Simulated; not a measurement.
BaTiO3: pressure and energy less free atoms against volume scale

Periodic Kohn-Sham DFT of a crystal at fixed atoms, scaled to volume_scale times the given cell; pressure positive in compression, energy less spherical unpolarised free atoms, largest_vzz the field gradient of largest size among the nuclei. The results are calculated, by an electronic-structure code.

The cell before it is scaled or strained (space group R3m, No. 160):
```
CELL_PARAMETERS angstrom
2.82770 1.63260 2.31770
-2.82770 1.63260 2.31770
0.00000 -3.26510 2.31770
ATOMIC_POSITIONS crystal
Ba 0.00000 0.00000 0.00000
Ti 0.51400 0.51400 0.51400
O 0.49160 0.49160 0.98150
O 0.49160 0.98150 0.49160
O 0.98150 0.49160 0.49160
```

Settings of every row: method all-electron LAPW; functional PBE; relativity scalar; k mesh 9x9x9; filling fermi-dirac; smearing width 0.05 eV; basis error target 1 meV/atom; nucleus gaussian.

Atom start moment: 0 on all atoms.

Limits: no spin-orbit coupling on heavy atoms.

| row | volume scale | V (Å³/atom) | pressure (GPa) | energy less free atoms (eV/atom) |
| --- | --- | --- | --- | --- |
| 1 | 0.94 | 12.069 | 17.658 | -7.7671 |
| 2 | 0.96 | 12.326 | ? | ? |
| 3 | 0.98 | 12.583 | 8.777 | -7.809 |
| 4 | 0.99 | 12.711 | 6.838 | -7.8152 |
| 5 | 1 | 12.839 | 4.999 | -7.82 |
| 6 | 1.01 | 12.968 | 3.256 | -7.8233 |
| 7 | 1.02 | 13.096 | 1.603 | -7.8252 |
| 8 | 1.04 | 13.353 | -1.451 | -7.8253 |
| 9 | 1.06 | 13.61 | -4.197 | -7.8207 |

Question: what pressure and energy less free atoms should row 2 give?

Worked fit of pressure. Take u = (V_r/V)^(2/3) − 1 with V_r = 12.904 Å³ an atom, which is twice the finite (Eulerian) strain; such expansions in the strain, on which the Birch-Murnaghan equation of state is built, carry the rest volume and the bulk modulus. The shown rows have u = 0.04561, 0.01694, 0.0101, 0.00337, -0.00329, -0.0098, -0.02254, -0.03489. Least squares give pressure = 4.1097 + 262.88 × u + 727.59 × u² + 475 × u³ GPa; a parabola predicts inner rows, each left out in turn, worse (root mean square 0.0078 against 0.0042 GPa). The rows lie off it by 0.000, 0.003, -0.001, -0.005, 0.003, 0.000, 0.000, 0.000 (root mean square 0.0023 GPa). The pressure vanishes at u = -0.0164, or V = 13.23 Å³ an atom, and there the bulk modulus at fixed shape and fractions is B = −V dP/dV = (2/3)(1 + u) dP/du = 157 GPa. Letting shape and atoms relax would as a rule lower it, by much in layered, chain or molecular crystals. The withheld row has u = 0.03102, so the fit gives 4.1097 + 262.88 × (0.03102) + 727.59 × (0.03102)² + 475 × (0.03102)³ = 12.979 GPa.

The calculation gave 12.98 GPa. The fit lies 0.001 GPa (0.0046 % of the column's range) below it, one unit of the last digit.

Worked fit of energy less free atoms. Take u = (V_r/V)^(2/3) − 1 with V_r = 12.904 Å³ an atom, which is twice the finite (Eulerian) strain; such expansions in the strain, on which the Birch-Murnaghan equation of state is built, carry the rest volume and the bulk modulus. The shown rows have u = 0.04561, 0.01694, 0.0101, 0.00337, -0.00329, -0.0098, -0.02254, -0.03489. Least squares give energy less free atoms = −7.82181 + 0.4973 × u + 15.269 × u² + 2.9 × u³ eV/atom; a parabola predicts inner rows, each left out in turn, worse (root mean square 5.1e-05 against 3.2e-05 eV/atom). All shown rows lie on it to the printed digit. Its lowest point lies at u = -0.0164, or V = 13.23 Å³ an atom, and the curvature there gives the bulk modulus at fixed shape and fractions, B = (4/9)(1 + u)² E″(u)/V = 158 GPa. Letting shape and atoms relax would as a rule lower it, by much in layered, chain or molecular crystals. The withheld row has u = 0.03102, so the fit gives −7.82181 + 0.4973 × (0.03102) + 15.269 × (0.03102)² + 2.9 × (0.03102)³ = -7.7916 eV/atom.

The calculation gave -7.7916 eV/atom. The fit meets it to the printed digit.

Run times: 9 timed runs behind this (inputs of 5 atoms) needed 2.2 to 2.6 min of wall time each (median 2.5 min), on 2 threads of Arm Neoverse V1 or Arm Neoverse V2. Launch command: `dft run input.yaml --threads 2 --pin off --max-ram 6144MiB --backend cpu --events-out ev --progress --plain --runs-dir out`. The hosts were shared, so the times are rough. The program was a development build.
